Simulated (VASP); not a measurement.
Wanted: the native input for a VASP 6.6.1 run.

```yaml
Task: electric field gradients
Functional: PBEsol
Potentials_or_basis: VASP PAW PBE potentials, release 64 (Lu, Te)
Cutoff: 520 eV
k_mesh: 12 × 12 × 12
Occupations: fermi-dirac, width 0.03 eV
Spin: no spin polarisation
Dipole_correction: no
Further_INCAR_settings: ALGO = Normal; EDIFF = 1e-08; NBANDS = 22
```

The structure of LuTe lies in POSCAR:

```
LuTe
1.0
    0.0000000000      2.9402180350      2.9402180350
    2.9402180350      0.0000000000      2.9402180350
    2.9402180350      2.9402180350      0.0000000000
Lu Te
1 1
Direct
    0.0000000000      0.0000000000      0.0000000000
    0.5000000000      0.5000000000      0.5000000000
```

The cell isn't the ideal one: functional pbesol, volume scaled by 0.96, PAW files.

One way to write it, as run:

INCAR

```
ALGO = Normal
EDIFF = 1E-8
ENCUT = 520
GGA = PS
ISIF = 2
ISMEAR = -1
LASPH = T
LCHARG = F
LEFG = T
LREAL = F
LWAVE = F
NBANDS = 22
NELM = 100
PREC = Accurate
SIGMA = 0.03
```

KPOINTS

```
k-points
0
Gamma
  12 12 12
```

Potentials or basis: VASP PAW PBE potentials, release 64 (Lu, Te).

The run is started by

```bash
$ cat potpaw_PBE.64/Lu/POTCAR potpaw_PBE.64/Te/POTCAR > POTCAR
$ mpirun -np 1 vasp_std > vasp.out
```

It gave:

The pressure is 3.1 GPa and the band gap on the k mesh is none (metal or under the smearing width).

Caveat: the PAW data sets were made with another functional, which shifts forces and pressure a little.

Run time: 67 s on 1 thread of AMD EPYC 9R45 96-Core Processor (Zen 5), with other jobs on the host, peak memory 0.21 GiB.
